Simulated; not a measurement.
Single points with PBE, PAW, spin-restricted, at the geometries given.

**Question.** Rank them by the largest force on an atom, smallest first.
A.
AlAgO2 (420 eV, 10×10×2 mesh on the cell that ran, as a rule the primitive one, fermi-dirac 0.1 eV)
```cif
data_structure
_symmetry_space_group_name_H-M 'P6_3/mmc'
_symmetry_Int_Tables_number 194
_cell_length_a 2.9061
_cell_length_b 2.9061
_cell_length_c 12.2617
_cell_angle_alpha 90.000
_cell_angle_beta 90.000
_cell_angle_gamma 120.000
_cell_volume 89.68
loop_
_atom_site_label
_atom_site_type_symbol
_atom_site_symmetry_multiplicity
_atom_site_Wyckoff_symbol
_atom_site_fract_x
_atom_site_fract_y
_atom_site_fract_z
_atom_site_occupancy
Ag1 Ag 2 c 0.33333 0.66667 0.25000 1
O1 O 4 f 0.33333 0.66667 0.07810 1
Al1 Al 2 a 0.00000 0.00000 0.00000 1
```
B.
CsHgCl3 (420 eV, 4×4×4 mesh on the cell that ran, as a rule the primitive one, methfessel-paxton 0.019 eV)
```cif
data_structure
_symmetry_space_group_name_H-M 'P 1'
_symmetry_Int_Tables_number 1
_cell_length_a 5.2788
_cell_length_b 5.4527
_cell_length_c 5.4200
_cell_angle_alpha 91.416
_cell_angle_beta 86.897
_cell_angle_gamma 85.874
_cell_volume 155.31
loop_
_atom_site_label
_atom_site_type_symbol
_atom_site_fract_x
_atom_site_fract_y
_atom_site_fract_z
_atom_site_occupancy
Cs1 Cs 0.97858 0.99833 0.01825 1
Hg1 Hg 0.49962 0.53246 0.49812 1
Cl1 Cl 0.98893 0.49551 0.51749 1
Cl2 Cl 0.54029 0.02018 0.50309 1
Cl3 Cl 0.48100 0.51052 0.97062 1
```
C.
Rb4I2O (420 eV, 6×6×6 mesh on the cell that ran, as a rule the primitive one, fermi-dirac 0.1 eV)
```cif
data_structure
_symmetry_space_group_name_H-M 'I4/mmm'
_symmetry_Int_Tables_number 139
_cell_length_a 5.5970
_cell_length_b 5.5970
_cell_length_c 17.7347
_cell_angle_alpha 90.000
_cell_angle_beta 90.000
_cell_angle_gamma 90.000
_cell_volume 555.56
loop_
_atom_site_label
_atom_site_type_symbol
_atom_site_symmetry_multiplicity
_atom_site_Wyckoff_symbol
_atom_site_fract_x
_atom_site_fract_y
_atom_site_fract_z
_atom_site_occupancy
I1 I 4 e 0.50000 0.50000 0.85614 1
O1 O 2 a 0.00000 0.00000 0.00000 1
Rb1 Rb 4 e 0.50000 0.50000 0.65489 1
Rb2 Rb 4 c 0.00000 0.50000 0.00000 1
```

**Answer.** A (0.07 eV/Å), C (0.26 eV/Å), B (0.76 eV/Å).

Origins: CsHgCl3, a strained cell with displaced atoms; Rb4I2O, a known structure type with other elements, at an estimated volume; AlAgO2, a database entry at a rescaled volume.

Time and hardware: 3 timed runs behind this (inputs of 5 to 8 atoms) took 14 s to 1.7 min of wall time each, on 1 to 2 threads (processor not recorded). The program was a development build.
